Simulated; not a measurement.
A crystal relaxed with r2SCAN+rVV10 in a plane-wave code has space group R3m:H (No. 160) and a = 5.044 Å, c = 8.612 Å.

```
atom  site       x       y       z
   H    9b  0.2188  0.1094  0.4239
  Br    3a  0.0000  0.0000  0.0064
  Xx    3a  0.0000  0.0000  0.4632
```

The r2SCAN gap is direct at Γ: 5.00 eV. HSE06 gives a direct gap of 5.67 eV at Γ. Meshes: r2SCAN 6×6×6, HSE06 4×4×4. r2SCAN's ε∞ is a tensor with principal values 2.5, 2.9, 2.9.

Problem. Which element is Xx?
A. Te
B. O
C. S
D. Se

Solution. B. Xx is O: OH3Br (R3m) from a database structure. H is surrounded by 1 O at 1.01 Å and 1 Br at 2.09 Å; Br is surrounded by 3 H at 2.09 Å; O is surrounded by 3 H at 1.01 Å.

(Simulation; spin polarisation is off.)

The runs are scalar-relativistic, without spin-orbit coupling.

The meshes of the hybrids are coarse, so their gaps aren't converged to the digits shown.

Run times: 8 timed runs behind this (inputs of 5 atoms) took 2.9 to 63 s of wall time each (median 22 s), on 4 threads of Arm Neoverse V1. The hosts were shared with other jobs. The program was a development build.
